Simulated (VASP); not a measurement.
# TePt (R-3m) in VASP: a series of runs, part 2 of 2

VASP 6.6.1.

## 3. Single point, PBEsol

run.py reads:

```python
from ase.calculators.vasp import Vasp
from ase.dft.bandgap import bandgap
from ase.io import read

atoms = read('TePt.cif')
calc = Vasp(
    directory='calc',
    xc='pbesol',
    pp='PBE',
    setups='minimal',
    prec='Accurate',
    encut=500,
    ediff=1e-06,
    ismear=0,
    sigma=0.05,
    lreal=False,
    lasph=True,
    nelm=80,
    algo='Normal',
    isif=2,
    lwave=False,
    lcharg=False,
    kpts=[8, 8, 8],
    gamma=True,
)
atoms.calc = calc

print('energy (eV):', atoms.get_potential_energy())
print('free energy (eV):', atoms.get_potential_energy(force_consistent=True))
print('forces (eV/A):')
print(atoms.get_forces())
print('stress (eV/A^3, Voigt):', atoms.get_stress())
print('Fermi level (eV):', calc.get_fermi_level())
gap, top, bottom = bandgap(calc)
print('band gap (eV):', gap, 'from (spin, k, band)', top, 'to', bottom)
```

TePt.cif reads:

```cif
data_TePt
_cell_length_a 7.04307031
_cell_length_b 7.04307031
_cell_length_c 7.04307031
_cell_angle_alpha 32.68155798
_cell_angle_beta 32.68155798
_cell_angle_gamma 32.68155798
_space_group_name_H-M_alt 'P1'
_space_group_name_Hall 'P 1'
_space_group_IT_number 1
loop_
_space_group_symop_operation_xyz
'x,y,z'
loop_
_atom_site_label
_atom_site_type_symbol
_atom_site_symmetry_multiplicity
_atom_site_Wyckoff_symbol
_atom_site_fract_x
_atom_site_fract_y
_atom_site_fract_z
_atom_site_occupancy
Pt1 Pt 1 a 0.1296666667 0.1296666667 0.1296666667 1
Pt2 Pt 1 a 0.8703333333 0.8703333333 0.8703333333 1
Te1 Te 1 a 0.4020000000 0.4020000000 0.4020000000 1
Te2 Te 1 a 0.5980000000 0.5980000000 0.5980000000 1
```

Potentials or basis: VASP PAW PBE potentials, release 64 (Pt, Te).

On the command line:

```bash
> python run.py
```

Output:

```text
energy (eV): -22.3514597
free energy (eV): -22.35292896
forces (eV/A):
[[ 0.18020254  0.05283416  0.03225333]
 [-0.18020254 -0.05283416 -0.03225333]
 [-0.05866424 -0.01719996 -0.01049995]
 [ 0.05866424  0.01719996  0.01049995]]
stress (eV/A^3, Voigt): [0.00415242 0.00237357 0.00226862 0.00010213 0.00034833 0.0005706 ]
Fermi level (eV): 8.2948889
band gap (eV): 0.0 from (spin, k, band) (None, None, None) to (None, None, None)
```

OUTCAR:

```text
ENCUT = 500.000000
   EDIFF = 1.00e-06
   GGA = PS
   PREC = Accurate
   ISIF = 2
   ISMEAR = 0
   NELM = 80
[... 786 lines left out ...]
     16.44857      4.82261      2.94403        -0.180203     -0.052834     -0.032253
      7.59746      2.22752      1.35982        -0.058664     -0.017200     -0.010500
     11.30170      3.31358      2.02282         0.058664      0.017200      0.010500
 -----------------------------------------------------------------------------------
    total drift:                                0.000000      0.000000      0.000000

  FREE ENERGIE OF THE ION-ELECTRON SYSTEM (eV)
  ---------------------------------------------------
  free  energy   TOTEN  =       -22.3529289558 eV

  energy  without entropy=      -22.3499904347  energy(sigma->0) =      -22.35145970
```

INCAR:

```text
ENCUT = 500.000000
SIGMA = 0.050000
EDIFF = 1.00e-06
ALGO = Normal
GGA = PS
PREC = Accurate
ISIF = 2
ISMEAR = 0
NELM = 80
LASPH = .TRUE.
LCHARG = .FALSE.
LWAVE = .FALSE.
LREAL = .FALSE.
```

Wall time 5.1 min (1 thread of AMD EPYC 7R13 (Zen 3), shared host); peak memory 0.38 GiB.

Results:

| Quantity | Value |
| --- | --- |
| Free energy | -22.3529 eV |
| Pressure | -0.5 GPa |
| Largest force | 0.191 eV/Å |
| Band gap on the k mesh | none (metal or under the smearing width) |

Forces in eV/Å, atoms in the order of the input:
```
Pt   0.180  0.053  0.032
Pt  -0.180 -0.053 -0.032
Te  -0.059 -0.017 -0.011
Te   0.059  0.017  0.011
```

Stress tensor (GPa, compression positive):
```
-0.67 -0.09 -0.06
-0.09 -0.38 -0.02
-0.06 -0.02 -0.36
```

Caveat: the PAW data sets were made with another functional, which shifts forces and pressure a little. Spin-orbit coupling is left out, which matters for the levels of Pt, Te.

## 4. Single point, PBE

INCAR reads:

```
SYSTEM = TePt
PREC = Accurate
ENCUT = 500
EDIFF = 1E-6
ISMEAR = 0
SIGMA = 0.1
LREAL = .FALSE.
LASPH = .TRUE.
NELM = 60
ALGO = Normal
ISIF = 2
LWAVE = .FALSE.
LCHARG = .TRUE.
GGA = PE
LELF = .TRUE.
LVHAR = .TRUE.
NBANDS = 24
```

KPOINTS reads:

```
regular mesh
0
G
  8 8 8
  0 0 0
```

POSCAR reads:

```
TePt
1.0
    1.9815661262      1.1440577364      6.6610334788
   -1.9815661262      1.1440577364      6.6610334788
    0.0000000000     -2.2881154728      6.6610334788
Pt Te
2 2
Direct
    0.1296666667      0.1296666667      0.1296666667
    0.8703333333      0.8703333333      0.8703333333
    0.4020000000      0.4020000000      0.4020000000
    0.5980000000      0.5980000000      0.5980000000
```

On the command line:

```bash
> cat potpaw_PBE.64/Pt/POTCAR potpaw_PBE.64/Te/POTCAR > POTCAR
> mpirun -np 1 vasp_std > vasp.out
```

It took 5.6 min on 1 thread of Intel Xeon Platinum 8259CL at 2.50GHz (Skylake/Cascade Lake), shared host; peak memory 0.44 GiB.

Results (log left out):

```yaml
Free_energy: -19.8033 eV
Pressure: 4.7 GPa
Largest_force: 0.356 eV/Å
Band_gap_on_the_k_mesh: none (metal or under the smearing width)
```

Forces in eV/Å, atoms in the order of the input:
```
Pt   0.000  0.000  0.115
Pt   0.000  0.000 -0.115
Te   0.000  0.000 -0.356
Te   0.000  0.000  0.356
```

Stress tensor (GPa, compression positive):
```
5.08 0.00 0.00
0.00 5.08 0.00
0.00 0.00 3.93
```

Levels at points of the mesh, in eV from the Fermi level:
```
           k point  band 12  band 13  band 14  band 15  band 16  band 17  band 18  band 19  band 20  band 21
(0.00, 0.00, 0.00)    -2.02    -1.76     0.68     0.68     0.85     1.28     2.85     2.85     4.61     6.03
(0.50, 0.00, 0.00)    -2.58    -2.55    -2.01    -1.90    -1.06     0.31     1.34     1.99     3.80     4.84
(0.50, 0.50, 0.00)    -2.54    -2.52    -1.85    -1.74    -1.33    -1.17     2.52     3.81     4.77     5.50
(0.50, 0.50, 0.50)    -2.00    -1.71    -1.63     1.24     1.24     1.95     1.95     3.51     4.58     4.78
```

The run has no spin-orbit coupling, so splittings on Pt, Te are missing.

## 5. Single point, PBE

run.py: that of step 3 with these lines changed.

```diff
@@ -7,3 +7,3 @@
     directory='calc',
-    xc='pbesol',
+    xc='pbe',
     pp='PBE',
@@ -14,6 +14,6 @@
     ismear=0,
-    sigma=0.05,
+    sigma=0.1,
     lreal=False,
     lasph=True,
-    nelm=80,
+    nelm=100,
     algo='Normal',
```

TePt.cif is that of step 3.

On the command line:

```bash
> python run.py
```

Wall time 5.1 min (1 thread of Intel Xeon Platinum 8259CL at 2.50GHz (Skylake/Cascade Lake), shared host); peak memory 0.43 GiB.

Results (log left out):

```
Free energy            : -19.8033 eV
Pressure               : 4.7 GPa
Largest force          : 0.356 eV/Å
Band gap on the k mesh : none (metal or under the smearing width)
```

Forces on the atoms (eV/Å):
```
Pt   0.109  0.032  0.020
Pt  -0.109 -0.032 -0.020
Te  -0.337 -0.099 -0.060
Te   0.337  0.099  0.060
```

Stress tensor (GPa, compression positive):
```
 4.07 -0.30 -0.18
-0.30  5.00 -0.05
-0.18 -0.05  5.06
```

Levels at points of the mesh, in eV from the Fermi level:
| k point | band 12 | band 13 | band 14 | band 15 | band 16 | band 17 | band 18 | band 19 | band 20 |
| --- | --- | --- | --- | --- | --- | --- | --- | --- | --- |
| (0.00, 0.00, 0.00) | -2.02 | -1.76 | 0.68 | 0.68 | 0.85 | 1.28 | 2.85 | 2.85 | 4.61 |
| (0.50, 0.00, 0.00) | -2.58 | -2.55 | -2.01 | -1.90 | -1.06 | 0.31 | 1.34 | 1.99 | 3.80 |
| (0.50, 0.50, 0.00) | -2.54 | -2.52 | -1.85 | -1.74 | -1.33 | -1.17 | 2.52 | 3.81 | 4.77 |
| (0.50, 0.50, 0.50) | -2.00 | -1.71 | -1.63 | 1.24 | 1.24 | 1.95 | 1.95 | 3.51 | 4.58 |

## 6. The reference run

An earlier run on the cell as given: functional PBEsol; potentials or basis VASP PAW PBE potentials, release 64 (Pt, Te); cutoff 520 eV; k mesh 8 × 8 × 8; occupations fermi-dirac, width 0.05 eV; no spin polarisation.

* Pressure: -0.5 GPa
* Largest force: 0.192 eV/Å
* Band gap on the k mesh: none (metal or under the smearing width)

## 7. The runs side by side

| level | cutoff (eV) | smearing | ladder | gap on the mesh (eV) | pressure (GPa) | largest force (eV/Å) |
| --- | --- | --- | --- | --- | --- | --- |
| PBEsol | 500 | gaussian 0.05 eV | - | none | -0.5 | 0.19 |
| PBE | 500 | gaussian 0.1 eV | - | none | 4.7 | 0.36 |
| PBEsol | 520 | fermi-dirac 0.05 eV | free | none | -0.5 | 0.19 |

Alike in all rows: task single point; potentials or basis VASP PAW PBE potentials, release 64 (Pt, Te); no spin polarisation; cell as given; k mesh 8 × 8 × 8.

Every run on the cell as given and a fine mesh finds a metal. The pressure there spans -0.5 GPa (PBEsol) to 4.7 GPa (PBE); a positive pressure means that this level wants a larger cell, a negative one a smaller.

Caveats: the PAW data sets were made with another functional, which shifts forces and pressure a little (some runs).

Total energies depend on the potentials used, so only differences within one code and one set of settings carry meaning.
